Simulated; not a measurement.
# A bilayer of two Te₂Pd sheets: two sheets slid over each other

A grid of calculations on a bilayer of two Te₂Pd sheets (6 atoms in the cell), to see where the energy is lowest and how it rises around there.

The COD entry's cell or inner coordinates are ideal or old and differ from later refinements, so a difference from it is no clean test against experiment.

Computed with an electronic-structure code (DFT PBE+D3(BJ), scalar-relativistic, plane waves, PAW, unless a step's input says otherwise).

3 further runs of the same task are left out: 1 that didn't finish, 2 set aside as unsound or not needed.

### 1 The structure to begin with

The structure is trigonal, space group P-3m1 (No. 164). The conventional cell has a = 4.028 Å, b = 4.028 Å, c = 5.118 Å, α = 90.00°, β = 90.00°, γ = 120.00°. Around Te (site symmetry 3m) lie 3 Pd at 2.65 Å. Around Pd (site symmetry -3m) lie 6 Te at 2.65 Å.

Coordinates:

```xyz
3
Lattice="4.0280 0.0000 0.0000 -2.0140 3.4884 0.0000 0.0000 0.0000 5.1180" Properties=species:S:1:pos:R:3 pbc="T T T"
Te    0.0000    2.3256    1.2795
Te    2.0140    1.1628    3.8385
Pd    0.0000    0.0000    0.0000
```

Source of the structure: the Crystallography Open Database.

### 2 Probe: one point at the start

Input file input.yaml:

```yaml
crystal:
  lattice:
    - [4.0279998586, 0.0, 0.0]
    - [-2.0139999293, 3.488350204, 0.0]
    - [0.0, 0.0, 5.118]
  atoms:
    - { symbol: Te, position: [0.3333333333, 0.6666666667, 0.25] }
    - { symbol: Te, position: [0.6666666667, 0.3333333333, 0.75] }
    - { symbol: Pd, position: [0.0, 0.0, 0.0] }
basis:
  ecutwfc: 420
kpoints:
  mp_grid: { grid: [6, 6, 4] }
hamiltonian:
  xc: pbe
  dispersion: d3bj
scf:
  occupations: { method: gaussian, width: 0.1 }
output:
  forces: true
  stress: true
  eigenvalues: true
```

Run with:

```console
> dft run input.yaml --threads 1 --pin off --max-ram 3072MiB --backend cpu --events-out ev --progress --plain --runs-dir out
```

The log of the run, cut to the lines that bear on the results:

```text
Warning: RAYON_NUM_THREADS=1 ignored (pool sized by the plan → 1); use --threads N
[...]
Pseudopotentials: kind: paw
Pseudopotential: Te, paw, valence charge 16, recommended cutoff 420 eV (normal), Te.paw
Pseudopotential: Pd, paw, valence charge 18, recommended cutoff 420 eV (normal), Pd.paw
Functional definition: PBE
[...]
Crystal: 3 atoms, lattice volume = 71.913 Å³
Basis set: ecut = 420 eV, 1409 PW (Γ), exchange–correlation on 54×54×72 points (8 copies of the dense FFT grid, shifted against one another)
Bands: 30, of which v1, the nominal top of the filled ones, is band 25 counted from 1 (24 counted from 0)
Symmetry: 12 space group operations
Space group: P-3m1 (ITA 164), of the structure as read, at distance tolerance 4.2e-5 Å
[...]
SCF iter   6: F=-20935.221828 eV  HF=-20935.221828 eV  |F-HF|=7.48e-9  |Δ(HF+E_count)|=   1.60e-8  Δρ=5.59e-6  dr2=2.48e-8  ethr=2.00e-10  ⟨swp⟩=7.9  Hψ=3248  notcnv=0
[...]
SCF converged after 6 iterations
Free energy (F): -20935.221828 eV
[...]
E sigma→0 (E₀):  -20935.216902 eV
Entropy (-TS):   -0.009852 eV (-3.284 meV/atom)
Fermi energy:    13.356535 eV
[...]
--- Forces (eV/Å), atoms counted from 1 ---
  atom   1  Te    -0.00000000    -0.00000000     1.04383802
  atom   2  Te    -0.00000000     0.00000000    -1.04383802
  atom   3  Pd     0.00000000     0.00000000     0.00000000
[...]
--- Stress (GPa, compression-positive) ---
        4.252467       0.000000       0.000000
       -0.000000       4.252467       0.000000
       -0.000000       0.000000       2.848453
  P = ⅓ Tr σ = 3.7845 GPa (37.845 kbar)
--- Band table (eV; the first three rows and the last of 24) ---
[...]
```

Wall time 2.3 s (1 thread of Arm Neoverse V2, shared host); peak memory 0.34 GiB.

Read-out: pressure 3.8 GPa, largest force 1.04 eV/Å, gap on this mesh none (metal). With stress or forces this large, a rough relaxation on a coarse mesh goes ahead of the careful one.

### 3 Rough relaxation on the coarse mesh

input.yaml, as its differences from that of step 2:

```diff
@@ -22 +22,6 @@
   eigenvalues: true
+relax:
+  adjacent_minimum: "off"
+  f_tol: 0.05
+  max_steps: 80
+  cell: { stress_tol: 0.5 }
```

Run with:

```console
> dft run input.yaml --threads 1 --pin off --max-ram 3072MiB --backend cpu --events-out ev --progress --plain --runs-dir out
```

The log of the run:

```text
Warning: RAYON_NUM_THREADS=1 ignored (pool sized by the plan → 1); use --threads N
Engine: dft, aarch64-unknown-linux-gnu
Pseudopotentials: kind: paw
Pseudopotential: Te, paw, valence charge 16, recommended cutoff 420 eV (normal), Te.paw
Pseudopotential: Pd, paw, valence charge 18, recommended cutoff 420 eV (normal), Pd.paw
Functional definition: PBE
  parameter kappa = 0.804
  parameter beta = 0.06672455060314922
  exchange = pbe_x(kappa = kappa, mu = beta*pi^2/3)
  correlation = pbe_c(beta = beta)
Crystal: 3 atoms, lattice volume = 71.913 Å³
Basis set: ecut = 420 eV, 1409 PW (Γ), exchange–correlation on 54×54×72 points (8 copies of the dense FFT grid, shifted against one another)
Bands: 30, of which v1, the nominal top of the filled ones, is band 25 counted from 1 (24 counted from 0)
Symmetry: 12 space group operations
Space group: P-3m1 (ITA 164), of the structure as read, at distance tolerance 4.2e-5 Å
k-points: 24 of 144
Non-local potential: Te, projectors of the file, l = 0: 2, l = 1: 2, l = 2: 2, l = 3: 2
Non-local potential: Pd, projectors of the file, l = 0: 2, l = 1: 2, l = 2: 2, l = 3: 1
PAW form: soft (Blöchl's): semilocal exchange-correlation on the pseudo side does not see the compensation charge
PAW one-centre angular grid: Te, 590 points (default); XC on 64 Gauss nodes
PAW one-centre angular grid: Pd, 590 points (default); XC on 64 Gauss nodes
Initial density: superposition of atomic densities (neutral atoms: chi_scale 0, normalization atom), corrected by the library's trained network
Initial wavefunctions: pseudopotential atomic-orbital guess
Functional: x = pbe(κ = 0.804, μ = 0.2195149727645171), c = pbe(β = 0.06672455060314922)
SCF iter   1: F=—  HF=-20935.220800 eV  |F-HF|=—  |Δ(HF+E_count)|=         —  Δρ=2.13e-3  dr2=4.21e-3  ethr=1.77e-3  ⟨swp⟩=6.3  Hψ=3108  notcnv=0
preconditioner: auto → LDOS  [insulator: Δε(μ)=0.107 eV  Ē_g=9.041 eV  σ=0.100 eV  W_gap=0.55  n_scr=22 (ndim 8)  ℏωp=20.5 eV  f_vac=0.013  D(μ)=1.97/eV (n_scr^D=20)  ε∞_Penn≈6.2  β→1.0]
SCF iter   2: F=—  HF=-20935.221784 eV  |F-HF|=—  |Δ(HF+E_count)|=   9.84e-4  Δρ=4.87e-4  dr2=1.17e-4  ethr=8.43e-6  ⟨swp⟩=2.0  Hψ=1175  notcnv=0  defer=1
SCF iter   3: F=—  HF=-20935.221845 eV  |F-HF|=—  |Δ(HF+E_count)|=   6.14e-5  Δρ=3.72e-4  dr2=8.65e-5  ethr=2.34e-7  ⟨swp⟩=2.0  Hψ=1307  notcnv=0  defer=1
SCF iter   4: F=—  HF=-20935.221827 eV  |F-HF|=—  |Δ(HF+E_count)|=   1.78e-5  Δρ=4.86e-5  dr2=2.08e-6  ethr=1.73e-7  ⟨swp⟩=2.0  Hψ=1274  notcnv=0  defer=1
SCF iter   5: F=—  HF=-20935.221828 eV  |F-HF|=—  |Δ(HF+E_count)|=   1.26e-7  Δρ=2.00e-5  dr2=3.22e-7  ethr=4.16e-9  ⟨swp⟩=2.0  Hψ=1211  notcnv=0  defer=1
SCF iter   6: F=-20935.221828 eV  HF=-20935.221828 eV  |F-HF|=7.49e-9  |Δ(HF+E_count)|=   1.59e-8  Δρ=5.59e-6  dr2=2.48e-8  ethr=2.00e-10  ⟨swp⟩=7.9  Hψ=3258  notcnv=0
SCF 1 converged in 6 iterations: F = -20935.221828 eV  dr2 = 2.48e-8
relax step   1: F+E_penalty+E_count = -20935.22182761 eV  Δ(F+E_penalty+E_count) = +0.000e0 eV  max|allowed force component| = 1.044e0 eV/Å  Δτ_max = 0.0000 Å  P = +3.784 GPa  Ω = 71.913 Å³  (6 SCF iters, dr2 threshold 1.00e-7 eV, accepted)
Crystal: 3 atoms, lattice volume = 72.536 Å³
Initial density: handed on by an earlier stage of this run
Initial wavefunctions: those handed on with the density
iter 1 solved again at ethr=2.61e-4 eV; its pass at ethr=3.10e-3 eV (dr2=1.31e-1 eV) is discarded
SCF iter   1: F=—  HF=-20935.277668 eV  |F-HF|=—  |Δ(HF+E_count)|=         —  Δρ=1.32e-2  dr2=1.36e-1  ethr=2.61e-4  ⟨swp⟩=1.0  Hψ=3868  notcnv=0
preconditioner: auto → Kerker (q_TF=auto, 2.564 Å⁻¹)  [metal: Δε(μ)=0.084 eV  Ē_g=8.712 eV  σ=0.100 eV  W_gap=0.41  n_scr=22 (ndim 8)  ℏωp=20.4 eV  f_vac=0.004  D(μ)=1.92/eV (n_scr^D=20)]
SCF iter   2: F=—  HF=-20935.264427 eV  |F-HF|=—  |Δ(HF+E_count)|=   1.32e-2  Δρ=6.00e-3  dr2=2.68e-2  ethr=2.61e-4  ⟨swp⟩=1.5  Hψ=735  notcnv=0
SCF iter   3: F=—  HF=-20935.263493 eV  |F-HF|=—  |Δ(HF+E_count)|=   9.34e-4  Δρ=1.34e-3  dr2=1.10e-3  ethr=5.37e-5  ⟨swp⟩=2.0  Hψ=799  notcnv=0
SCF iter   4: F=—  HF=-20935.263682 eV  |F-HF|=—  |Δ(HF+E_count)|=   1.89e-4  Δρ=2.65e-4  dr2=7.74e-5  ethr=2.19e-6  ⟨swp⟩=2.0  Hψ=1000  notcnv=0
SCF iter   5: F=—  HF=-20935.263728 eV  |F-HF|=—  |Δ(HF+E_count)|=   4.67e-5  Δρ=9.18e-5  dr2=1.08e-5  ethr=1.55e-7  ⟨swp⟩=2.2  Hψ=988  notcnv=0
SCF iter   6: F=—  HF=-20935.263732 eV  |F-HF|=—  |Δ(HF+E_count)|=   3.27e-6  Δρ=3.31e-5  dr2=1.21e-6  ethr=2.16e-8  ⟨swp⟩=2.0  Hψ=1001  notcnv=0
SCF iter   7: F=-20935.263732 eV  HF=-20935.263732 eV  |F-HF|=5.98e-8  |Δ(HF+E_count)|=   6.51e-8  Δρ=1.05e-5  dr2=1.84e-7  ethr=6.00e-10  ⟨swp⟩=7.0  Hψ=3098  notcnv=0
SCF 2 converged in 7 iterations: F = -20935.263732 eV  dr2 = 1.84e-7
relax step   2: F+E_penalty+E_count = -20935.26373176 eV  Δ(F+E_penalty+E_count) = -4.190e-2 eV  max|allowed force component| = 6.179e-1 eV/Å  Δτ_max = 0.1946 Å  P = -2.616 GPa  Ω = 72.536 Å³  energy of the carried Pulay correction = -1.609e-4 eV  (7 SCF iters, dr2 threshold 3.00e-7 eV, accepted)
Crystal: 3 atoms, lattice volume = 71.972 Å³
Basis set: ecut = 420 eV, 1397 PW (Γ), exchange–correlation on 54×54×72 points (8 copies of the dense FFT grid, shifted against one another)
iter 1 solved again at ethr=5.52e-5 eV; its pass at ethr=3.10e-3 eV (dr2=2.76e-2 eV) is discarded
SCF iter   1: F=—  HF=-20935.326609 eV  |F-HF|=—  |Δ(HF+E_count)|=         —  Δρ=5.92e-3  dr2=2.88e-2  ethr=5.52e-5  ⟨swp⟩=1.0  Hψ=3621  notcnv=0
preconditioner: auto → Kerker (q_TF=auto, 2.568 Å⁻¹)  [metal: Δε(μ)=0.020 eV  Ē_g=8.789 eV  σ=0.100 eV  W_gap=0.11  n_scr=22 (ndim 8)  ℏωp=20.5 eV  f_vac=0.006  D(μ)=2.25/eV (n_scr^D=20)]
SCF iter   2: F=—  HF=-20935.323510 eV  |F-HF|=—  |Δ(HF+E_count)|=   3.10e-3  Δρ=2.61e-3  dr2=5.76e-3  ethr=5.52e-5  ⟨swp⟩=1.0  Hψ=721  notcnv=0
SCF iter   3: F=—  HF=-20935.323019 eV  |F-HF|=—  |Δ(HF+E_count)|=   4.91e-4  Δρ=5.69e-4  dr2=2.48e-4  ethr=1.15e-5  ⟨swp⟩=1.9  Hψ=768  notcnv=0
SCF iter   4: F=—  HF=-20935.323037 eV  |F-HF|=—  |Δ(HF+E_count)|=   1.80e-5  Δρ=1.01e-4  dr2=9.56e-6  ethr=4.95e-7  ⟨swp⟩=2.0  Hψ=929  notcnv=0
SCF iter   5: F=—  HF=-20935.323039 eV  |F-HF|=—  |Δ(HF+E_count)|=   1.73e-6  Δρ=3.17e-5  dr2=1.46e-6  ethr=1.91e-8  ⟨swp⟩=2.0  Hψ=981  notcnv=0
SCF iter   6: F=-20935.323039 eV  HF=-20935.323039 eV  |F-HF|=2.28e-8  |Δ(HF+E_count)|=   3.80e-7  Δρ=1.10e-5  dr2=1.52e-7  ethr=6.00e-10  ⟨swp⟩=7.1  Hψ=3181  notcnv=0
SCF 3 converged in 6 iterations: F = -20935.323039 eV  dr2 = 1.52e-7
relax step   3: F+E_penalty+E_count = -20935.32303941 eV  Δ(F+E_penalty+E_count) = -5.931e-2 eV  max|allowed force component| = 1.434e-1 eV/Å  Δτ_max = 0.0696 Å  P = -0.663 GPa  Ω = 71.972 Å³  energy of the carried Pulay correction = -1.515e-5 eV  (6 SCF iters, dr2 threshold 3.00e-7 eV, accepted)
Crystal: 3 atoms, lattice volume = 71.459 Å³
iter 1 solved again at ethr=5.64e-6 eV; its pass at ethr=3.10e-3 eV (dr2=2.82e-3 eV) is discarded
SCF iter   1: F=—  HF=-20935.326103 eV  |F-HF|=—  |Δ(HF+E_count)|=         —  Δρ=1.60e-3  dr2=2.60e-3  ethr=5.64e-6  ⟨swp⟩=2.0  Hψ=3692  notcnv=0
preconditioner: auto → Kerker (q_TF=auto, 2.571 Å⁻¹)  [metal: Δε(μ)=0.098 eV  Ē_g=8.877 eV  σ=0.100 eV  W_gap=0.47  n_scr=22 (ndim 8)  ℏωp=20.6 eV  f_vac=0.006  D(μ)=2.03/eV (n_scr^D=20)]
SCF iter   2: F=—  HF=-20935.325830 eV  |F-HF|=—  |Δ(HF+E_count)|=   2.73e-4  Δρ=7.44e-4  dr2=6.34e-4  ethr=5.20e-6  ⟨swp⟩=1.0  Hψ=721  notcnv=0
SCF iter   3: F=—  HF=-20935.325753 eV  |F-HF|=—  |Δ(HF+E_count)|=   7.72e-5  Δρ=1.69e-4  dr2=4.66e-5  ethr=1.27e-6  ⟨swp⟩=1.8  Hψ=782  notcnv=0
SCF iter   4: F=—  HF=-20935.325756 eV  |F-HF|=—  |Δ(HF+E_count)|=   3.62e-6  Δρ=4.78e-5  dr2=3.49e-6  ethr=9.31e-8  ⟨swp⟩=2.0  Hψ=903  notcnv=0
SCF iter   5: F=—  HF=-20935.325756 eV  |F-HF|=—  |Δ(HF+E_count)|=   9.46e-8  Δρ=1.80e-5  dr2=4.74e-7  ethr=6.97e-9  ⟨swp⟩=2.0  Hψ=979  notcnv=0
SCF iter   6: F=-20935.325756 eV  HF=-20935.325756 eV  |F-HF|=5.06e-9  |Δ(HF+E_count)|=   3.52e-8  Δρ=5.98e-6  dr2=4.72e-8  ethr=6.00e-10  ⟨swp⟩=6.2  Hψ=2893  notcnv=0
SCF 4 converged in 6 iterations: F = -20935.325756 eV  dr2 = 4.72e-8
relax step   4: F+E_penalty+E_count = -20935.32575627 eV  Δ(F+E_penalty+E_count) = -2.717e-3 eV  max|allowed force component| = 1.377e-2 eV/Å  Δτ_max = 0.0133 Å  P = +0.241 GPa  Ω = 71.459 Å³  energy of the carried Pulay correction = +1.183e-4 eV  (6 SCF iters, dr2 threshold 3.00e-7 eV, accepted)
Basis set: ecut = 420 eV, 1397 PW (Γ), exchange–correlation on 60×60×72 points (8 copies of the dense FFT grid, shifted against one another)
Initial wavefunctions: pseudopotential atomic-orbital guess (no wavefunctions were taken with the density)
iter 1 solved again at ethr=3.33e-8 eV; its pass at ethr=3.10e-3 eV (dr2=1.67e-5 eV) is discarded
SCF iter   1: F=—  HF=-20935.325533 eV  |F-HF|=—  |Δ(HF+E_count)|=         —  Δρ=1.17e-4  dr2=3.07e-7  ethr=3.33e-8  ⟨swp⟩=4.1  Hψ=5176  notcnv=0
preconditioner: auto → Kerker (q_TF=auto, 2.571 Å⁻¹)  [metal: Δε(μ)=0.096 eV  Ē_g=8.884 eV  σ=0.100 eV  W_gap=0.46  n_scr=22 (ndim 8)  ℏωp=20.6 eV  f_vac=0.006  D(μ)=2.01/eV (n_scr^D=20)]
SCF iter   2: F=—  HF=-20935.325614 eV  |F-HF|=—  |Δ(HF+E_count)|=   8.10e-5  Δρ=5.95e-5  dr2=9.56e-8  ethr=6.13e-10  ⟨swp⟩=1.9  Hψ=1072  notcnv=0
SCF iter   3: F=—  HF=-20935.325639 eV  |F-HF|=—  |Δ(HF+E_count)|=   2.46e-5  Δρ=3.61e-6  dr2=1.03e-8  ethr=1.91e-10  ⟨swp⟩=2.3  Hψ=994  notcnv=0
iter 4 did not close the SCF: its close was put off for the readings that it lacked (scf_convergence_deferred on its scf_iter line)
SCF iter   4: F=-20935.325639 eV  HF=-20935.325639 eV  |F-HF|=4.88e-9  |Δ(HF+E_count)|=   4.55e-8  Δρ=1.50e-6  dr2=2.99e-9  ethr=2.06e-11  ⟨swp⟩=1.9  Hψ=851  notcnv=0
iter 5 did not close the SCF: its close was put off for the readings that it lacked (scf_convergence_deferred on its scf_iter line)
SCF iter   5: F=-20935.325639 eV  HF=-20935.325639 eV  |F-HF|=6.55e-11  |Δ(HF+E_count)|=   5.58e-9  Δρ=3.23e-7  dr2=9.89e-11  ethr=5.98e-12  ⟨swp⟩=2.0  Hψ=982  notcnv=0
SCF iter   6: F=-20935.325639 eV  HF=-20935.325639 eV  |F-HF|=1.09e-11  |Δ(HF+E_count)|=  9.46e-11  Δρ=1.08e-7  dr2=1.12e-11  ethr=1.00e-12  ⟨swp⟩=3.0  Hψ=2125  notcnv=0
SCF 5 converged in 6 iterations: F = -20935.325639 eV  dr2 = 1.12e-11
relax step   5: F+E_penalty+E_count = -20935.32563896 eV  Δ(F+E_penalty+E_count) = +1.173e-4 eV  max|allowed force component| = 1.379e-2 eV/Å  Δτ_max = 0.0000 Å  P = +0.242 GPa  Ω = 71.459 Å³  stress off target by 3.96e-1 GPa  SCF on the basis re-selected at this cell (its energy is not comparable with the rows above)  (6 SCF iters)
basis re-selected at this cell: Δ(F+E_penalty+E_count) = +1.173e-4 eV, ΔP = +0.001 GPa vs the last step (what re-selecting the basis moved, of the pressure what is left beyond the Pulay correction that the steps carried, after the strain that the cell walked since its last selection, with what the two solves' SCF thresholds leave and, on support functions, any second-order correction that the steps lacked; it is no measure of the basis error at this ecutwfc). The dense FFT grid was sized anew with the basis: this SCF ran on 30×30×36 points, the steps before it on 27×27×36, so part of this shift can come from that change (see relax.cell in the input reference). This SCF's stress stands 3.96e-1 GPa from its target on what of the cell is left free (relax.cell.stress_tol is 5.00e-1 GPa) and its largest allowed force component is 1.38e-2 eV/Å (relax.f_tol is 5.00e-2 eV/Å): within both
SCF converged after 6 iterations
Free energy (F): -20935.325639 eV
Harris-Foulkes:  -20935.325639 eV  (|F-HF|=1.09e-11)
Internal energy: -20935.315611 eV  (E = F + TS)
E sigma→0 (E₀):  -20935.320625 eV
Entropy (-TS):   -0.010028 eV (-3.343 meV/atom)
Fermi energy:    13.314290 eV
--- Per-component energies (eV) ---
  E_band       = -665.776691
  E_kinetic    = 876.998168
  E_local      = -4600.391640  (includes V_loc(G=0)·N_el)
  E_nonlocal   = -403.918081
  E_hartree    = 2486.564294
  E_xc         = -418.664243
  E_vxc        = -421.894141  (∫ρ·V_xc dr)
  E_paw        = -13075.167013  (= ΣΔE_a)
  E_vpaw       = -1089.699442  (= ΣTr[D̂ρ^β])
  E_aug_tail   = -0.000179  (compensation charges beyond the density's cutoff)
  E_ewald      = -5799.100784
  E_disp       = -1.636133  (pairwise vdW)
  E_smearing   = -0.010028  (= −TS)
  E_closure    = 0.000000  (closes the sum)
  Σ components = -20935.325639   (vs F -20935.325639, Δ=0.00e0)
--- Forces (eV/Å), atoms counted from 1 ---
  atom   1  Te     0.00000000    -0.00000000    -0.01378718
  atom   2  Te     0.00000000     0.00000000     0.01378718
  atom   3  Pd     0.00000000     0.00000000     0.00000000
  max |Σ_I F_I| component: 1.73e-18 eV/Å
--- Stress (GPa, compression-positive) ---
        0.165224       0.000000      -0.000000
        0.000000       0.165224      -0.000000
       -0.000000      -0.000000       0.395982
  P = ⅓ Tr σ = 0.2421 GPa (2.421 kbar)
--- Band table (eV; the first three rows and the last of 24) ---
  k-point 0: bands = ["-71.7926", "-37.5546", "-37.5546", "-37.4815", "-24.0852", "-24.0852", "-24.0808", "-24.0711", "-24.0541", "-24.0541", "-24.0402", "-24.0402", "-24.0385", "-24.0385", "-0.3698", "3.2150", "7.1490", "8.2784", "8.2784", "9.9425", "9.9425", "10.9621", "13.2126", "13.2126", "13.7671", "13.7671", "15.1409", "16.3723", "18.4787", "19.7520"]
  k-point 1: bands = ["-71.7926", "-37.5546", "-37.5546", "-37.4815", "-24.0825", "-24.0825", "-24.0805", "-24.0713", "-24.0590", "-24.0590", "-24.0387", "-24.0387", "-24.0378", "-24.0378", "-0.0440", "2.2846", "8.2712", "8.3479", "8.3479", "9.9211", "9.9211", "11.0458", "12.5574", "12.5574", "13.9340", "14.5986", "14.5986", "16.8597", "19.2527", "19.2527"]
  k-point 2: bands = ["-71.7926", "-37.5547", "-37.5547", "-37.4816", "-24.0802", "-24.0786", "-24.0786", "-24.0715", "-24.0644", "-24.0644", "-24.0388", "-24.0388", "-24.0363", "-24.0363", "0.7999", "1.0095", "8.4216", "8.4216", "9.4304", "9.9048", "9.9048", "11.3907", "12.1894", "12.1894", "12.4216", "15.2194", "15.2194", "18.0362", "18.7569", "18.7569"]
  k-point 23: bands = ["-71.7925", "-37.5565", "-37.5565", "-37.4813", "-24.0798", "-24.0798", "-24.0791", "-24.0629", "-24.0629", "-24.0598", "-24.0406", "-24.0390", "-24.0390", "-24.0360", "1.9333", "1.9333", "7.5826", "7.5826", "8.9021", "9.1773", "9.7085", "9.7085", "10.1613", "10.7175", "10.7175", "15.9917", "15.9917", "20.4452", "20.6406", "20.6406"]
--- Relaxed structure (4 steps of the walk, 4 accepted, 1 SCFs on fresh bases) ---
  F+E_penalty+E_count = -20935.32563896 eV   max|allowed force component| = 1.379e-2 eV/Å   (the final SCF, on the basis selected at the relaxed cell)
  cell:  # Å, volume = 71.4589 Å³
    - [4.0491989008515, 0.0, 0.0]
    - [-2.02459945042575, 3.5067091131134247, 2.3029442158046245e-84]
    - [0.0, 3.378808837195752e-84, 5.032544804663319]
  atoms:
    - { symbol: Te, position: [0.33333333333333326, 0.6666666666666665, 0.27184215208745044] }
    - { symbol: Te, position: [0.6666666666666666, 0.33333333333333326, 0.7281578479125494] }
    - { symbol: Pd, position: [2.428507265579082e-34, 1.4569394796437167e-34, -1.1006568214637918e-134] }
```

Run time: 13 s. Hardware: 1 thread of Arm Neoverse V2, shared host; peak memory 0.36 GiB.

Step by step:

| step | energy from step 1 (eV/cell) | largest force component (eV/Å) | pressure (GPa) | volume (Å³) |
| --- | --- | --- | --- | --- |
| 1 | 0.0000 | 1.0438 | 3.78 | 71.91 |
| 2 | -0.0419 | 0.6179 | -2.62 | 72.54 |
| 3 | -0.1012 | 0.1434 | -0.66 | 71.97 |
| 4 | -0.1039 | 0.0138 | 0.24 | 71.46 |
| 5 | -0.1038 | 0.0138 | 0.24 | 71.46 |

Step 1 is the start. Step 5 repeats the geometry before it on a plane-wave basis chosen anew for that cell, so its energy need not be comparable with the rows above.

|  | before | after | change |
| --- | --- | --- | --- |
| a (Å) | 4.028 | 4.049 | +0.5 % |
| b (Å) | 4.028 | 4.049 | +0.5 % |
| c (Å) | 5.118 | 5.033 | -1.7 % |
| volume (Å³/atom) | 23.97 | 23.82 | -0.6 % |
| shortest distance (Å) | 2.654 | 2.709 | +2.0 % |
| space group (0.01 Å) | P-3m1 | P-3m1 | same |

The run keeps the 12 symmetry operations of the start, so it could not have lowered the symmetry.

[end of part 1 of 4]
